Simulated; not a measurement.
**Na2S: the effect of functional**

Na2S:

```xyz
3
Lattice="0.0000 3.2293 3.2293 3.2293 0.0000 3.2293 3.2293 3.2293 0.0000" Properties=species:S:1:pos:R:3 pbc="T T T"
S     0.0000    0.0000    0.0000
Na    4.8439    4.8439    4.8439
Na    1.6146    1.6146    1.6146
```

The cell isn't the ideal one: volume scaled by 0.96.

Alike in all runs:

* Program: an electronic-structure code
* Task: single point
* Potentials or basis: all-electron LAPW, scalar-relativistic
* Cutoff: 148 eV (chosen from the basis error)
* Basis error allowed: 0.002 eV/atom
* k mesh: 7 × 7 × 7
* Occupations: fermi-dirac, width 0.05 eV
* Spin: no spin polarisation

```tsv
functional	gap on the mesh (eV)	pressure (GPa)
LDA	2.37	-1.1
PBEsol	?	?
r2SCAN	3.18	0.8
```

What does the run with functional PBEsol give?

gap on the mesh 2.49 eV; pressure 0.6 GPa.

Runs at the PBE level aren't shown here.

Timing: 3 timed runs behind this (inputs of 3 atoms) needed 1.7 to 2.5 s of wall time each, on 2 threads of Arm Neoverse V1. The hosts were shared with other jobs. The program was a development build.
